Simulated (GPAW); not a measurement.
# WS2 in GPAW: relaxation of cell and atoms with PBEsol+D4

Aim: the relaxation of cell and atoms of WS2 with PBEsol+D4.

Program: GPAW 26.7.0. These are calculated values, not measurements. Logs are shortened: lines on timing, memory, paths and dates and some standing lists are left out, and cuts for length are marked. The log counts tension as positive stress, the text compression.

**1. Starting point**

The cell holds a slab with vacuum, 3 atoms: a = 3.184 Å, b = 3.184 Å, c = 16.951 Å, α = 90.00°, β = 90.00°, γ = 120.00°.

**2. Relaxation of cell and atoms, PBEsol+D4**

Input file run.py:

```python
from ase.calculators.mixing import SumCalculator
from ase.filters import FrechetCellFilter
from ase.io import write
from ase.optimize import FIRE
from ase.spacegroup import crystal
from dftd4.ase import DFTD4
from gpaw import GPAW, PW, setup_paths

setup_paths.insert(0, '.')

# W 1a
# S 2h
atoms = crystal(['W', 'S'],
                basis=[[0.0, 0.0, 0.0],
                       [0.3333333333, 0.6666666667, 0.09200051]],
                spacegroup=187, setting=1,  # P-6m2
                cellpar=[3.18351636, 3.18351636, 16.95057789, 90.0, 90.0, 120.0],
                primitive_cell=True)

calc = GPAW(mode=PW(600),
            xc='PBEsol',
            kpts={'size': (7, 7, 2), 'gamma': True},
            occupations={'name': 'fermi-dirac', 'width': 0.05},
            nbands=25,
            convergence={'density': 1e-05, 'energy': 1e-05},
            maxiter=150,
            txt='gpaw.txt')
atoms.calc = SumCalculator([calc, DFTD4(method='pbesol')])
opt = FIRE(FrechetCellFilter(atoms), trajectory='relax.traj', logfile='-')
done = opt.run(fmax=0.01, steps=60)
calc.write('gs.gpw')
write('result.traj', atoms)
print('Converged:', done)
print('Cell:', atoms.cell.cellpar().round(4))
print('Volume:', round(atoms.get_volume(), 4))
print(atoms.get_scaled_positions().round(5))
```

Potentials or basis: PAW data sets generated in the run's folder for this functional, pw.

Launch:

```
gpaw-setup -f PBEsol S W
OMP_NUM_THREADS=1 python run.py
```

gpaw.txt:

```text
__  _  _
 | _ |_)|_||  |
 |__||  | ||/\| - 26.7.0

Input parameters:
  mode=PW(ecut=600.0),
  convergence={'density': 1e-05, 'energy': 1e-05},
  kpts=MonkhorstPack(size=(7, 7, 2), gamma=True),
  maxiter=150,
  nbands=25,
  occupations=Occupations(name='fermi-dirac', width=0.05),
  xc=XC(name='PBEsol')

Diagonalizing LCAO Hamiltonian
Converting LCAO to pw mode

         S

         S

       W
[... 15 lines left out ...]
Number of symmetries: 12
Symmetry operations  # r_c * U_cc + t_c -> r_c
|    | kind |            matrix            |
|----|------|------------------------------|
|  0 |  σ   |  1, 1, 0,  0,-1, 0,  0, 0, 1 |
|  1 |  C2  |  1, 1, 0,  0,-1, 0,  0, 0,-1 |
|  2 |  E   |  1, 0, 0,  0, 1, 0,  0, 0, 1 |
|  3 |  σ   |  1, 0, 0,  0, 1, 0,  0, 0,-1 |
|  4 |  C3  |  0, 1, 0, -1,-1, 0,  0, 0, 1 |
|  5 |  S3  |  0, 1, 0, -1,-1, 0,  0, 0,-1 |
|  6 |  σ   |  0,-1, 0, -1, 0, 0,  0, 0, 1 |
|  7 |  C2  |  0,-1, 0, -1, 0, 0,  0, 0,-1 |
|  8 |  σ   | -1, 0, 0,  1, 1, 0,  0, 0, 1 |
|  9 |  C2  | -1, 0, 0,  1, 1, 0,  0, 0,-1 |
| 10 |  C3  | -1,-1, 0,  1, 0, 0,  0, 0, 1 |
| 11 |  S3  | -1,-1, 0,  1, 0, 0,  0, 0,-1 |
[... 132 lines left out ...]
SCF iterations
|iter     | |      energy | eigst |  dens |
|---------|-|-------------|-------|-------|
|iter:   1| |  -24.172746 | +0.21 |       |
|iter:   2| |  -24.128999 | -1.50 | -1.18 |
|iter:   3| |  -23.887673 | -1.56 | -1.22 |
|iter:   4| |  -23.858336 | -2.01 | -1.59 |
|iter:   5| |  -23.825800 | -2.79 | -1.74 |
|iter:   6| |  -23.825437 | -3.69 | -2.16 |
|iter:   7| |  -23.825441 | -4.60 | -3.03 |
|iter:   8| |  -23.825443c| -5.38 | -3.69 |
|iter:   9| |  -23.825443c| -5.99 | -4.34 |
|iter:  10| |  -23.825444c| -6.56 | -5.09c|
|iter:  11| |  -23.825444c| -7.04 | -5.52c|
|iter:  12| |  -23.825444c| -7.48c| -6.33c|

Converged in 12 steps
Energy contributions relative to reference atoms: (reference = -460323.169833)

Energy contributions:
  Kinetic:          12.084542
  Coulomb:         -14.766636
  Zero:              0.150264
  External:          0.000000
  Xc:              -21.293612
  Entropy:          -0.000000
  Spinorbit:         0.000000
  ----------------------------
  Free energy:     -23.825444
  Extrapolated:    -23.825444
[... 28 lines left out ...]
Gap: 2.110 eV
Transition (v -> c):
  (s=0, k=1, n=12, [0.00, 0.00, 0.50]) -> (s=0, k=4, n=13, [0.29, -0.14, 0.00])
Direct/indirect transitions are different
Direct gap: 2.440 eV
Transition at: (s=0, k=12, n=12, [0.43, 0.29, 0.00])

Stress tensor  # eV/Ang^3
|         x |         y |        z |
|-----------|-----------|----------|
|  0.009023 | -0.000000 | 0.000000 |
| -0.000000 |  0.009023 | 0.000000 |
|  0.000000 |  0.000000 | 0.002740 |

Forces  # eV/Ang
|       x |        y |        z |
|---------|----------|----------|
| 0.00000 |  0.00000 |  0.00000 |  # W    0
| 0.00000 | -0.00000 | -0.12174 |  # S    1
| 0.00000 |  0.00000 |  0.12174 |  # S    2

Diagonalizing LCAO Hamiltonian
Converting LCAO to pw mode

         S

         S

       W

Atoms  # Å, Bohr magnetons
|   | symbol |        x |         y |         z |    initial magnetic moments |
|---|--------|----------|-----------|-----------|-----------------------------|
| 0 |      W | 0.000000 | -0.000000 |  0.000000 | ( 0.0000,  0.0000,  0.0000) |
| 1 |      S | 0.000000 |  1.834214 |  1.556905 | ( 0.0000,  0.0000,  0.0000) |
| 2 |      S | 0.000000 |  1.834214 | 15.383486 | ( 0.0000,  0.0000,  0.0000) |

Unit cell  # Å
| periodic |         x |         y |         z |   lengths |     angles |
|----------|-----------|-----------|-----------|-----------|------------|
|      yes |  3.176952 |  0.000000 |  0.000000 |  3.176952 |  90.000000 |
|      yes | -1.588476 |  2.751321 | -0.000000 |  3.176952 |  90.000000 |
|      yes |  0.000000 | -0.000000 | 16.940392 | 16.940392 | 119.999994 |
[... 141 lines left out ...]
SCF iterations
|iter     | |      energy | eigst |  dens |
|---------|-|-------------|-------|-------|
|iter:   1| |  -24.176923 | +0.22 |       |
|iter:   2| |  -24.134393 | -1.50 | -1.18 |
|iter:   3| |  -23.893620 | -1.54 | -1.22 |
|iter:   4| |  -23.870322 | -1.98 | -1.59 |
|iter:   5| |  -23.830920 | -2.72 | -1.72 |
|iter:   6| |  -23.830614 | -3.69 | -2.15 |
|iter:   7| |  -23.830618 | -4.59 | -3.02 |
|iter:   8| |  -23.830620c| -5.38 | -3.66 |
|iter:   9| |  -23.830620c| -6.01 | -4.33 |
|iter:  10| |  -23.830620c| -6.60 | -5.08c|
|iter:  11| |  -23.830620c| -7.07 | -5.53c|
|iter:  12| |  -23.830620c| -7.52c| -6.32c|

Converged in 12 steps
Energy contributions relative to reference atoms: (reference = -460323.169833)

Energy contributions:
  Kinetic:          13.423212
  Coulomb:         -15.871305
  Zero:              0.148199
  External:          0.000000
  Xc:              -21.530725
  Entropy:          -0.000000
  Spinorbit:         0.000000
  ----------------------------
  Free energy:     -23.830620
  Extrapolated:    -23.830620
[... 28 lines left out ...]
Gap: 2.125 eV
Transition (v -> c):
  (s=0, k=1, n=12, [0.00, 0.00, 0.50]) -> (s=0, k=10, n=13, [0.29, -0.14, 0.00])
Direct/indirect transitions are different
Direct gap: 2.461 eV
Transition at: (s=0, k=16, n=12, [0.29, 0.29, 0.00])

Stress tensor  # eV/Ang^3
|         x |        y |         z |
|-----------|----------|-----------|
|  0.006978 | 0.000000 | -0.000000 |
|  0.000000 | 0.006978 |  0.000000 |
| -0.000000 | 0.000000 |  0.000688 |

Forces  # eV/Ang
|        x |        y |        z |
|----------|----------|----------|
| -0.00000 |  0.00000 |  0.00000 |  # W    0
|  0.00000 | -0.00000 | -0.02376 |  # S    1
|  0.00000 | -0.00000 |  0.02376 |  # S    2
[... 7 lines left out ...]
       W

Atoms  # Å, Bohr magnetons
|   | symbol |        x |         y |         z |    initial magnetic moments |
|---|--------|----------|-----------|-----------|-----------------------------|
| 0 |      W | 0.000000 | -0.000000 | -0.000000 | ( 0.0000,  0.0000,  0.0000) |
| 1 |      S | 0.000000 |  1.827265 |  1.553429 | ( 0.0000,  0.0000,  0.0000) |
| 2 |      S | 0.000000 |  1.827265 | 15.372821 | ( 0.0000,  0.0000,  0.0000) |

Unit cell  # Å
| periodic |         x |        y |         z |   lengths |     angles |
|----------|-----------|----------|-----------|-----------|------------|
|      yes |  3.164916 | 0.000001 |  0.000000 |  3.164916 |  90.000000 |
|      yes | -1.582457 | 2.740898 | -0.000000 |  3.164916 |  90.000000 |
|      yes |  0.000000 | 0.000000 | 16.926250 | 16.926250 | 119.999981 |
[... 223 lines left out ...]
       W

Atoms  # Å, Bohr magnetons
|   | symbol |        x |         y |         z |    initial magnetic moments |
|---|--------|----------|-----------|-----------|-----------------------------|
| 0 |      W | 0.000000 | -0.000000 | -0.000000 | ( 0.0000,  0.0000,  0.0000) |
| 1 |      S | 0.000001 |  1.818330 |  1.552162 | ( 0.0000,  0.0000,  0.0000) |
| 2 |      S | 0.000001 |  1.818330 | 15.367872 | ( 0.0000,  0.0000,  0.0000) |

Unit cell  # Å
| periodic |         x |        y |         z |   lengths |     angles |
|----------|-----------|----------|-----------|-----------|------------|
|      yes |  3.149438 | 0.000001 | -0.000000 |  3.149438 |  90.000000 |
|      yes | -1.574718 | 2.727494 | -0.000000 |  3.149438 |  90.000000 |
|      yes | -0.000000 | 0.000000 | 16.920034 | 16.920034 | 119.999963 |
[... 2040 lines left out ...]
SCF iterations
|iter     | |      energy | eigst |  dens |
|---------|-|-------------|-------|-------|
|iter:   1| |  -23.836596 | -6.06 |       |
|iter:   2| |  -23.836596 | -7.86c| -4.29 |
|iter:   3| |  -23.836596c| -7.59c| -4.39 |
|iter:   4| |  -23.836597c| -7.86c| -4.77 |
|iter:   5| |  -23.836598c| -8.36c| -4.98 |
|iter:   6| |  -23.836598c| -8.57c| -5.32c|

Converged in 6 steps
Energy contributions relative to reference atoms: (reference = -460323.169833)
[... 223 lines left out ...]
SCF iterations
|iter     | |      energy | eigst |  dens |
|---------|-|-------------|-------|-------|
|iter:   1| |  -23.836608 | -5.89 |       |
|iter:   2| |  -23.836608 | -7.81c| -4.03 |
|iter:   3| |  -23.836608c| -7.36 | -4.15 |
|iter:   4| |  -23.836609c| -7.81c| -4.62 |
|iter:   5| |  -23.836609c| -8.09c| -4.83 |
|iter:   6| |  -23.836610c| -8.54c| -5.23c|

Converged in 6 steps
Energy contributions relative to reference atoms: (reference = -460323.169833)
[... 223 lines left out ...]
SCF iterations
|iter     | |      energy | eigst |  dens |
|---------|-|-------------|-------|-------|
|iter:   1| |  -23.836628 | -5.66 |       |
|iter:   2| |  -23.836626 | -7.76c| -3.87 |
|iter:   3| |  -23.836625c| -7.03 | -3.99 |
|iter:   4| |  -23.836626c| -7.51c| -4.50 |
|iter:   5| |  -23.836627c| -7.80c| -4.73 |
|iter:   6| |  -23.836627c| -8.31c| -5.15c|

Converged in 6 steps
Energy contributions relative to reference atoms: (reference = -460323.169833)
[... 223 lines left out ...]
SCF iterations
|iter     | |      energy | eigst |  dens |
|---------|-|-------------|-------|-------|
|iter:   1| |  -23.836654 | -5.48 |       |
|iter:   2| |  -23.836651 | -7.53c| -3.76 |
|iter:   3| |  -23.836649c| -6.81 | -3.88 |
|iter:   4| |  -23.836649c| -7.96c| -4.40 |
|iter:   5| |  -23.836650c| -7.87c| -4.66 |
|iter:   6| |  -23.836651c| -8.13c| -5.06c|

Converged in 6 steps
Energy contributions relative to reference atoms: (reference = -460323.169833)
[... 2413 lines left out ...]
Forces  # eV/Ang
|        x |        y |        z |
|----------|----------|----------|
| -0.00000 |  0.00000 | -0.00000 |  # W    0
|  0.00000 | -0.00000 |  0.05114 |  # S    1
|  0.00000 | -0.00000 | -0.05114 |  # S    2

# Writing to gs.gpw (mode='')
```

Wall time 17 min (1 thread of AMD EPYC 7R13 (Zen 3), shared host); peak memory 0.5 GiB.

What came out:

| Quantity | Value |
| --- | --- |
| Free energy | -24.3646 eV |
| Relaxed volume | 47.99 Å³/atom |
| Relaxed cell | a = 3.129 Å, b = 3.129 Å, c = 16.980 Å, α = 90.00°, β = 90.00°, γ = 120.00° |
| Space group after relaxing (to 0.05 Å) | P-6m2 (No. 187) |
| Energy gained by relaxing | 9.8 meV/atom |
| Ionic steps | 25 |
| Largest force after relaxing | 0.010 eV/Å |
| Band gap on the k mesh | 2.25 eV, indirect (least direct gap 2.63 eV) |
| Dispersion energy per atom | -0.176 eV |

Forces on the atoms (eV/Å):
```
W    0.000  0.000  0.000
S    0.000  0.000  0.010
S    0.000  0.000 -0.010
```

The path:
| step | energy change (eV) | largest force (eV/Å) | pressure (GPa) | volume (Å³) |
| --- | --- | --- | --- | --- |
| 1 | 0.0000 | 0.1620 | -1.53 | 148.77 |
| 2 | -0.0075 | 0.0642 | -1.20 | 148.07 |
| 3 | -0.0169 | 0.0950 | -0.64 | 146.83 |
| 4 | -0.0229 | 0.2392 | 0.00 | 145.34 |
| 5 | -0.0256 | 0.2743 | 0.44 | 144.02 |
| 6 | -0.0270 | 0.1708 | 0.55 | 143.11 |
| 7 | -0.0273 | 0.1542 | 0.50 | 143.16 |
| 8 | -0.0279 | 0.1219 | 0.42 | 143.28 |
| 9 | -0.0285 | 0.0778 | 0.30 | 143.43 |
| 10 | -0.0289 | 0.0263 | 0.16 | 143.62 |
| 11 | -0.0291 | 0.0266 | 0.01 | 143.83 |
| 12 | -0.0291 | 0.0261 | 0.01 | 143.83 |
| 13 | -0.0291 | 0.0251 | 0.01 | 143.83 |
| 14 | -0.0291 | 0.0236 | 0.02 | 143.83 |
| 15 | -0.0291 | 0.0222 | 0.02 | 143.84 |
| 16 | -0.0291 | 0.0199 | 0.02 | 143.84 |
| 17 | -0.0292 | 0.0174 | 0.02 | 143.84 |
| 18 | -0.0292 | 0.0146 | 0.03 | 143.85 |
| 19 | -0.0292 | 0.0112 | 0.03 | 143.85 |
| 20 | -0.0292 | 0.0074 | 0.03 | 143.86 |
| 21 | -0.0292 | 0.0033 | 0.03 | 143.87 |
| 22 | -0.0292 | 0.0009 | 0.04 | 143.88 |
| 23 | -0.0293 | 0.0048 | 0.03 | 143.90 |
| 24 | -0.0293 | 0.0080 | 0.03 | 143.93 |
| 25 | -0.0293 | 0.0095 | 0.02 | 143.96 |

Final structure:
```
CELL_PARAMETERS angstrom
3.12889 0.00000 0.00000
-1.56444 2.70970 0.00000
0.00000 0.00000 16.97982
ATOMIC_POSITIONS crystal
W 0.00000 0.00000 0.00000
S 0.33333 0.66667 0.09251
S 0.33333 0.66667 0.90749
```

Caveat: the real-space grid changes only in steps as the cell moves; spin-orbit coupling is left out, which moves the levels of the heavy elements.
